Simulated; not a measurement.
Runs of the program on In. The structure is cubic, space group Im-3m (No. 229). Conventional cell: a = 3.765 Å, b = 3.765 Å, c = 3.765 Å, α = 90.00°, β = 90.00°, γ = 90.00°. In (site symmetry m-3m) has 8 In at 3.26 Å as nearest neighbours. This isn't the form of In at room conditions, which is tetragonal.

```tsv
task	level	cell	cutoff (eV)	smearing	points for each segment of the path	gap on the mesh (eV)	pressure (GPa)	relaxed volume (Å³/atom)
band structure	revPBE	as given	420	fermi-dirac 0.05 eV	14	none	2.7	-
relaxation of cell and atoms	BLYP	relaxed	420	fermi-dirac 0.05 eV	-	none	0.0	(c)
relaxation of cell and atoms	PBEsol	relaxed	420	fermi-dirac 0.05 eV	-	none	0.0	(b)
band structure	BLYP	as given	420	fermi-dirac 0.05 eV	14	none	5.6	-
band structure	PBEsol	as given	420	fermi-dirac 0.05 eV	14	none	-1.3	-
band structure	r2SCAN	as given	500	fermi-dirac 0.05 eV	14	none	-0.2	-
single point	PBE	as given	420	gaussian 0.012 eV	-	none	1.5	-
relaxation of cell and atoms	RPBE	relaxed	420	fermi-dirac 0.05 eV	-	none	0.0	(a)
```

Alike in all rows: potentials or basis built-in PAW; no spin polarisation; k mesh 10 × 10 × 10.

Problem. Fill in the values left out.

Solution. (a) 29.15; (b) 25.76; (c) 31.40.

Caveats: the PAW data sets come from PBE, with cores solved anew for the run's functional, which leaves a small shift of forces and pressure (some runs); spin-orbit coupling is left out, which moves the levels of the heavy elements (some runs); the plane-wave basis is chosen anew once the cell has moved, so the energies of steps on either side of that aren't comparable (some runs); the volume moved by over 15 % (some runs).

A k mesh can miss the band edges, and the runs leave out spin-orbit coupling on In.

A gap of «none» marks a metal or a gap under the smearing width.

Cost: 8 timed runs behind this took 0.63 to 3.4 s of wall time each (median 1.9 s), on 2 threads of Arm Neoverse V1. For example: PBE single point, 0.63 s; revPBE band structure, 1.2 s; BLYP band structure, 1.3 s; r2SCAN band structure, 2.4 s; RPBE cell relaxation, 3.2 s; BLYP cell relaxation, 3.4 s. Launch command: `dft run input.yaml --threads 2 --pin off --max-ram 5632MiB --backend cpu --events-out ev --progress --plain --runs-dir out`. The times give a sense of scale, and aren't a controlled comparison. The hosts were shared with other jobs. The program was a development build.
